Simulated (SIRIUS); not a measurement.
# TePd (P6_3/mmc) in SIRIUS: equation of state, part 3 of 4

SIRIUS 7.12.0. The steps go on from the part before.

**5. Equation of state, PBE, 21.59 Å³/atom (volume scaled by 1.02)**

sirius.json reads:

```json
{
  "control": {
    "processing_unit": "cpu",
    "std_evp_solver_name": "lapack",
    "gen_evp_solver_name": "lapack",
    "verbosity": 2,
    "print_forces": false,
    "ortho_rf": true,
    "use_second_variation": true,
    "rmt_max": 3.0,
    "num_bands_to_print": 24,
    "save_wf": true
  },
  "parameters": {
    "electronic_structure_method": "full_potential_lapwlo",
    "xc_functionals": ["XC_GGA_X_PBE", "XC_GGA_C_PBE"],
    "core_relativity": "dirac",
    "valence_relativity": "iora",
    "num_fv_states": 55,
    "smearing": "fermi_dirac",
    "smearing_width": 0.0018374661,
    "pw_cutoff": 20,
    "gk_cutoff": 3.48,
    "lmax_apw": 10,
    "lmax_rho": 8,
    "lmax_pot": 8,
    "num_mag_dims": 0,
    "auto_rmt": 0,
    "ngridk": [7, 7, 5],
    "shiftk": [0, 0, 0],
    "num_dft_iter": 80,
    "energy_tol": 1e-07,
    "density_tol": 1e-05,
    "use_symmetry": true
  },
  "settings": {"tol_ne": 1e-10},
  "iterative_solver": {"type": "exact"},
  "mixer": {"type": "anderson", "beta": 0.5, "max_history": 8},
  "unit_cell": {
    "lattice_vectors": [[7.898295819, 0.0, 0.0], [-3.9491479095, 6.8401248259, 0.0], [0.0, 0.0, 10.7893220433]],
    "atom_types": ["Pd", "Te"],
    "atom_files": {"Pd": "Pd.json", "Te": "Te.json"},
    "atoms": {
      "Pd": [[0.0, 0.0, 0.5], [0.0, 0.0, 0.0]],
      "Te": [[0.6666666667, 0.3333333333, 0.75], [0.3333333333, 0.6666666667, 0.25]]
    }
  }
}
```

Pd.json reads:

```json
{
  "name": "palladium",
  "symbol": "Pd",
  "number": 46,
  "mass": 106.42,
  "rmin": 1e-06,
  "rmt": 2.53,
  "nrmt": 800,
  "rinf": 14.72,
  "core": "1s2s2p3s3p3d",
  "valence": [
    {"basis": [{"enu": 0.07, "dme": 0, "n": 0, "auto": 0}, {"enu": 0.07, "dme": 1, "n": 0, "auto": 0}]},
    {"l": 0, "n": 1, "basis": [{"enu": 0.17, "dme": 0, "n": 0, "auto": 0}]},
    {"l": 1, "n": 2, "basis": [{"enu": 0.17, "dme": 0, "n": 0, "auto": 0}]},
    {"l": 2, "n": 3, "basis": [{"enu": 0.17, "dme": 0, "n": 0, "auto": 0}]},
    {"l": 3, "n": 4, "basis": [{"enu": 0.17, "dme": 0, "n": 0, "auto": 0}]}
  ],
  "lo": [
    {"l": 0, "basis": [{"enu": 0.17, "dme": 0, "n": 0, "auto": 0}, {"enu": 0.17, "dme": 1, "n": 0, "auto": 0}]},
    {"l": 0, "basis": [{"enu": -2.8, "dme": 0, "n": 4, "auto": 1}, {"enu": -2.8, "dme": 1, "n": 4, "auto": 1}]},
    {"l": 0, "basis": [{"enu": -2.8, "dme": 1, "n": 4, "auto": 1}, {"enu": 0.17, "dme": 0, "n": 0, "auto": 0}]},
    {"l": 0, "basis": [{"enu": 0.17, "dme": 0, "n": 0, "auto": 0}, {"enu": 2.6696, "dme": 0, "n": 0, "auto": 0}]},
    {"l": 1, "basis": [{"enu": 0.17, "dme": 0, "n": 0, "auto": 0}, {"enu": 0.17, "dme": 1, "n": 0, "auto": 0}]},
    {
      "l": 1,
      "basis": [{"enu": -1.5549, "dme": 0, "n": 4, "auto": 1}, {"enu": -1.5549, "dme": 1, "n": 4, "auto": 1}]
    },
    {
      "l": 1,
      "basis": [{"enu": -1.5549, "dme": 1, "n": 4, "auto": 1}, {"enu": 0.17, "dme": 0, "n": 0, "auto": 0}]
    },
    {"l": 1, "basis": [{"enu": 0.17, "dme": 0, "n": 0, "auto": 0}, {"enu": 3.0446, "dme": 0, "n": 0, "auto": 0}]},
    {"l": 2, "basis": [{"enu": 0.17, "dme": 0, "n": 0, "auto": 0}, {"enu": 0.17, "dme": 1, "n": 0, "auto": 0}]},
    {"l": 2, "basis": [{"enu": 0.17, "dme": 1, "n": 0, "auto": 0}, {"enu": 0.17, "dme": 2, "n": 0, "auto": 0}]},
    {"l": 2, "basis": [{"enu": 0.17, "dme": 0, "n": 0, "auto": 0}, {"enu": 2.6072, "dme": 0, "n": 0, "auto": 0}]},
    {"l": 3, "basis": [{"enu": 0.17, "dme": 0, "n": 0, "auto": 0}, {"enu": 0.17, "dme": 1, "n": 0, "auto": 0}]},
    {"l": 3, "basis": [{"enu": 0.17, "dme": 0, "n": 0, "auto": 0}, {"enu": 2.8884, "dme": 0, "n": 0, "auto": 0}]}
  ],
  "free_atom": [... radial grid and density of the free atom, the start of the SCF ...]
}
```

Te.json reads:

```json
{
  "name": "tellurium",
  "symbol": "Te",
  "number": 52,
  "mass": 127.6,
  "rmin": 1e-06,
  "rmt": 2.53,
  "nrmt": 800,
  "rinf": 14.28,
  "core": "1s2s2p3s3p3d",
  "valence": [
    {"basis": [{"enu": 0.07, "dme": 0, "n": 0, "auto": 0}, {"enu": 0.07, "dme": 1, "n": 0, "auto": 0}]},
    {"l": 0, "n": 1, "basis": [{"enu": 0.0509, "dme": 0, "n": 0, "auto": 0}]},
    {"l": 1, "n": 2, "basis": [{"enu": 0.17, "dme": 0, "n": 0, "auto": 0}]},
    {"l": 2, "n": 3, "basis": [{"enu": 0.17, "dme": 0, "n": 0, "auto": 0}]},
    {"l": 3, "n": 4, "basis": [{"enu": 0.17, "dme": 0, "n": 0, "auto": 0}]}
  ],
  "lo": [
    {
      "l": 0,
      "basis": [{"enu": 0.0509, "dme": 0, "n": 0, "auto": 0}, {"enu": 0.0509, "dme": 1, "n": 0, "auto": 0}]
    },
    {
      "l": 0,
      "basis": [{"enu": -5.6139, "dme": 0, "n": 4, "auto": 1}, {"enu": -5.6139, "dme": 1, "n": 4, "auto": 1}]
    },
    {
      "l": 0,
      "basis": [{"enu": -5.6139, "dme": 1, "n": 4, "auto": 1}, {"enu": 0.0509, "dme": 0, "n": 0, "auto": 0}]
    },
    {
      "l": 0,
      "basis": [{"enu": 0.0509, "dme": 0, "n": 0, "auto": 0}, {"enu": 2.5505, "dme": 0, "n": 0, "auto": 0}]
    },
    {"l": 1, "basis": [{"enu": 0.17, "dme": 0, "n": 0, "auto": 0}, {"enu": 0.17, "dme": 1, "n": 0, "auto": 0}]},
    {
      "l": 1,
      "basis": [{"enu": -3.796, "dme": 0, "n": 4, "auto": 1}, {"enu": -3.796, "dme": 1, "n": 4, "auto": 1}]
    },
    {"l": 1, "basis": [{"enu": -3.796, "dme": 1, "n": 4, "auto": 1}, {"enu": 0.17, "dme": 0, "n": 0, "auto": 0}]},
    {"l": 1, "basis": [{"enu": 0.17, "dme": 0, "n": 0, "auto": 0}, {"enu": 3.0446, "dme": 0, "n": 0, "auto": 0}]},
    {"l": 2, "basis": [{"enu": 0.17, "dme": 0, "n": 0, "auto": 0}, {"enu": 0.17, "dme": 1, "n": 0, "auto": 0}]},
    {
      "l": 2,
      "basis": [{"enu": -1.1402, "dme": 0, "n": 4, "auto": 1}, {"enu": -1.1402, "dme": 1, "n": 4, "auto": 1}]
    },
    {
      "l": 2,
      "basis": [{"enu": -1.1402, "dme": 1, "n": 4, "auto": 1}, {"enu": 0.17, "dme": 0, "n": 0, "auto": 0}]
    },
    {"l": 2, "basis": [{"enu": 0.17, "dme": 0, "n": 0, "auto": 0}, {"enu": 3.4195, "dme": 0, "n": 0, "auto": 0}]},
    {"l": 3, "basis": [{"enu": 0.17, "dme": 0, "n": 0, "auto": 0}, {"enu": 0.17, "dme": 1, "n": 0, "auto": 0}]},
    {"l": 3, "basis": [{"enu": 0.17, "dme": 0, "n": 0, "auto": 0}, {"enu": 2.8884, "dme": 0, "n": 0, "auto": 0}]}
  ],
  "free_atom": [... radial grid and density of the free atom, the start of the SCF ...]
}
```

sirius_start.json reads:

```json
{
  "control": {
    "processing_unit": "cpu",
    "std_evp_solver_name": "lapack",
    "gen_evp_solver_name": "lapack",
    "verbosity": 1,
    "print_forces": false,
    "ortho_rf": true,
    "use_second_variation": true,
    "rmt_max": 3.0,
    "num_bands_to_print": 24,
    "save_wf": false
  },
  "parameters": {
    "electronic_structure_method": "full_potential_lapwlo",
    "xc_functionals": ["XC_LDA_X", "XC_LDA_C_PW"],
    "core_relativity": "dirac",
    "valence_relativity": "iora",
    "num_fv_states": 55,
    "smearing": "fermi_dirac",
    "smearing_width": 0.0055123983,
    "pw_cutoff": 20,
    "gk_cutoff": 2.78,
    "lmax_apw": 10,
    "lmax_rho": 8,
    "lmax_pot": 8,
    "num_mag_dims": 0,
    "auto_rmt": 0,
    "ngridk": [3, 3, 2],
    "shiftk": [0, 0, 0],
    "num_dft_iter": 30,
    "energy_tol": 0.01,
    "density_tol": 0.05,
    "use_symmetry": true
  },
  "settings": {"tol_ne": 1e-10},
  "iterative_solver": {"type": "exact"},
  "mixer": {"type": "anderson", "beta": 0.5, "max_history": 8},
  "unit_cell": {
    "lattice_vectors": [[7.898295819, 0.0, 0.0], [-3.9491479095, 6.8401248259, 0.0], [0.0, 0.0, 10.7893220433]],
    "atom_types": ["Pd", "Te"],
    "atom_files": {"Pd": "Pd.json", "Te": "Te.json"},
    "atoms": {
      "Pd": [[0.0, 0.0, 0.5], [0.0, 0.0, 0.0]],
      "Te": [[0.6666666667, 0.3333333333, 0.75], [0.3333333333, 0.6666666667, 0.25]]
    }
  }
}
```

Run with:

```console
OMP_NUM_THREADS=1 sirius.scf --input=sirius_start.json --output=start.json
OMP_NUM_THREADS=1 sirius.scf --input=sirius.json --output=output.json --task=1
```

Wall time 3 min (1 thread of Arm Neoverse V1, shared host); peak memory 0.7 GiB.

Results (log left out):

| Property | Result |
| --- | --- |
| Free energy | -644578.7042 eV |
| Band gap on the k mesh | none (metal or under the smearing width) |
| All electrons inside the program's atomic spheres | Te 49.71; Pd 44.98 (radii Pd 2.53, Te 2.53 bohr) |

**6. Equation of state, PBE, 22.02 Å³/atom (volume scaled by 1.04)**

Edit sirius.json of step 5 so:

```diff
@@ -39,3 +39,3 @@
   "unit_cell": {
-    "lattice_vectors": [[7.898295819, 0.0, 0.0], [-3.9491479095, 6.8401248259, 0.0], [0.0, 0.0, 10.7893220433]],
+    "lattice_vectors": [[7.9495848913, 0.0, 0.0], [-3.9747924456, 6.8845424654, 0.0], [0.0, 0.0, 10.8593845391]],
     "atom_types": ["Pd", "Te"],
```

Pd.json reads:

```json
{
  "name": "palladium",
  "symbol": "Pd",
  "number": 46,
  "mass": 106.42,
  "rmin": 1e-06,
  "rmt": 2.53,
  "nrmt": 800,
  "rinf": 14.72,
  "core": "1s2s2p3s3p3d",
  "valence": [
    {"basis": [{"enu": 0.06, "dme": 0, "n": 0, "auto": 0}, {"enu": 0.06, "dme": 1, "n": 0, "auto": 0}]},
    {"l": 0, "n": 1, "basis": [{"enu": 0.16, "dme": 0, "n": 0, "auto": 0}]},
    {"l": 1, "n": 2, "basis": [{"enu": 0.16, "dme": 0, "n": 0, "auto": 0}]},
    {"l": 2, "n": 3, "basis": [{"enu": 0.16, "dme": 0, "n": 0, "auto": 0}]},
    {"l": 3, "n": 4, "basis": [{"enu": 0.16, "dme": 0, "n": 0, "auto": 0}]}
  ],
  "lo": [
    {"l": 0, "basis": [{"enu": 0.16, "dme": 0, "n": 0, "auto": 0}, {"enu": 0.16, "dme": 1, "n": 0, "auto": 0}]},
    {"l": 0, "basis": [{"enu": -2.81, "dme": 0, "n": 4, "auto": 1}, {"enu": -2.81, "dme": 1, "n": 4, "auto": 1}]},
    {"l": 0, "basis": [{"enu": -2.81, "dme": 1, "n": 4, "auto": 1}, {"enu": 0.16, "dme": 0, "n": 0, "auto": 0}]},
    {"l": 0, "basis": [{"enu": 0.16, "dme": 0, "n": 0, "auto": 0}, {"enu": 2.6596, "dme": 0, "n": 0, "auto": 0}]},
    {"l": 1, "basis": [{"enu": 0.16, "dme": 0, "n": 0, "auto": 0}, {"enu": 0.16, "dme": 1, "n": 0, "auto": 0}]},
    {
      "l": 1,
      "basis": [{"enu": -1.5649, "dme": 0, "n": 4, "auto": 1}, {"enu": -1.5649, "dme": 1, "n": 4, "auto": 1}]
    },
    {
      "l": 1,
      "basis": [{"enu": -1.5649, "dme": 1, "n": 4, "auto": 1}, {"enu": 0.16, "dme": 0, "n": 0, "auto": 0}]
    },
    {"l": 1, "basis": [{"enu": 0.16, "dme": 0, "n": 0, "auto": 0}, {"enu": 3.0346, "dme": 0, "n": 0, "auto": 0}]},
    {"l": 2, "basis": [{"enu": 0.16, "dme": 0, "n": 0, "auto": 0}, {"enu": 0.16, "dme": 1, "n": 0, "auto": 0}]},
    {"l": 2, "basis": [{"enu": 0.16, "dme": 1, "n": 0, "auto": 0}, {"enu": 0.16, "dme": 2, "n": 0, "auto": 0}]},
    {"l": 2, "basis": [{"enu": 0.16, "dme": 0, "n": 0, "auto": 0}, {"enu": 2.5972, "dme": 0, "n": 0, "auto": 0}]},
    {"l": 3, "basis": [{"enu": 0.16, "dme": 0, "n": 0, "auto": 0}, {"enu": 0.16, "dme": 1, "n": 0, "auto": 0}]},
    {"l": 3, "basis": [{"enu": 0.16, "dme": 0, "n": 0, "auto": 0}, {"enu": 2.8784, "dme": 0, "n": 0, "auto": 0}]}
  ],
  "free_atom": [... radial grid and density of the free atom, the start of the SCF ...]
}
```

Te.json reads:

```json
{
  "name": "tellurium",
  "symbol": "Te",
  "number": 52,
  "mass": 127.6,
  "rmin": 1e-06,
  "rmt": 2.53,
  "nrmt": 800,
  "rinf": 14.28,
  "core": "1s2s2p3s3p3d",
  "valence": [
    {"basis": [{"enu": 0.06, "dme": 0, "n": 0, "auto": 0}, {"enu": 0.06, "dme": 1, "n": 0, "auto": 0}]},
    {"l": 0, "n": 1, "basis": [{"enu": 0.0409, "dme": 0, "n": 0, "auto": 0}]},
    {"l": 1, "n": 2, "basis": [{"enu": 0.16, "dme": 0, "n": 0, "auto": 0}]},
    {"l": 2, "n": 3, "basis": [{"enu": 0.16, "dme": 0, "n": 0, "auto": 0}]},
    {"l": 3, "n": 4, "basis": [{"enu": 0.16, "dme": 0, "n": 0, "auto": 0}]}
  ],
  "lo": [
    {
      "l": 0,
      "basis": [{"enu": 0.0409, "dme": 0, "n": 0, "auto": 0}, {"enu": 0.0409, "dme": 1, "n": 0, "auto": 0}]
    },
    {
      "l": 0,
      "basis": [{"enu": -5.6239, "dme": 0, "n": 4, "auto": 1}, {"enu": -5.6239, "dme": 1, "n": 4, "auto": 1}]
    },
    {
      "l": 0,
      "basis": [{"enu": -5.6239, "dme": 1, "n": 4, "auto": 1}, {"enu": 0.0409, "dme": 0, "n": 0, "auto": 0}]
    },
    {
      "l": 0,
      "basis": [{"enu": 0.0409, "dme": 0, "n": 0, "auto": 0}, {"enu": 2.5405, "dme": 0, "n": 0, "auto": 0}]
    },
    {"l": 1, "basis": [{"enu": 0.16, "dme": 0, "n": 0, "auto": 0}, {"enu": 0.16, "dme": 1, "n": 0, "auto": 0}]},
    {
      "l": 1,
      "basis": [{"enu": -3.806, "dme": 0, "n": 4, "auto": 1}, {"enu": -3.806, "dme": 1, "n": 4, "auto": 1}]
    },
    {"l": 1, "basis": [{"enu": -3.806, "dme": 1, "n": 4, "auto": 1}, {"enu": 0.16, "dme": 0, "n": 0, "auto": 0}]},
    {"l": 1, "basis": [{"enu": 0.16, "dme": 0, "n": 0, "auto": 0}, {"enu": 3.0346, "dme": 0, "n": 0, "auto": 0}]},
    {"l": 2, "basis": [{"enu": 0.16, "dme": 0, "n": 0, "auto": 0}, {"enu": 0.16, "dme": 1, "n": 0, "auto": 0}]},
    {
      "l": 2,
      "basis": [{"enu": -1.1502, "dme": 0, "n": 4, "auto": 1}, {"enu": -1.1502, "dme": 1, "n": 4, "auto": 1}]
    },
    {
      "l": 2,
      "basis": [{"enu": -1.1502, "dme": 1, "n": 4, "auto": 1}, {"enu": 0.16, "dme": 0, "n": 0, "auto": 0}]
    },
    {"l": 2, "basis": [{"enu": 0.16, "dme": 0, "n": 0, "auto": 0}, {"enu": 3.4095, "dme": 0, "n": 0, "auto": 0}]},
    {"l": 3, "basis": [{"enu": 0.16, "dme": 0, "n": 0, "auto": 0}, {"enu": 0.16, "dme": 1, "n": 0, "auto": 0}]},
    {"l": 3, "basis": [{"enu": 0.16, "dme": 0, "n": 0, "auto": 0}, {"enu": 2.8784, "dme": 0, "n": 0, "auto": 0}]}
  ],
  "free_atom": [... radial grid and density of the free atom, the start of the SCF ...]
}
```

Edit sirius_start.json of step 5 so:

```diff
@@ -39,3 +39,3 @@
   "unit_cell": {
-    "lattice_vectors": [[7.898295819, 0.0, 0.0], [-3.9491479095, 6.8401248259, 0.0], [0.0, 0.0, 10.7893220433]],
+    "lattice_vectors": [[7.9495848913, 0.0, 0.0], [-3.9747924456, 6.8845424654, 0.0], [0.0, 0.0, 10.8593845391]],
     "atom_types": ["Pd", "Te"],
```

Potentials or basis: all-electron FP-LAPW, apw+lo standard.

Run with:

```console
OMP_NUM_THREADS=1 sirius.scf --input=sirius_start.json --output=start.json
OMP_NUM_THREADS=1 sirius.scf --input=sirius.json --output=output.json --task=1
```

Run time: 3 min. Hardware: 1 thread of Arm Neoverse V1, shared host; peak memory 0.71 GiB.

It converged, with:

| Quantity | Value |
| --- | --- |
| Free energy | -644578.7170 eV |
| Band gap on the k mesh | none (metal or under the smearing width) |
| All electrons inside the program's atomic spheres | Te 49.69; Pd 44.95 (radii Pd 2.53, Te 2.53 bohr) |

[end of part 3 of 4]
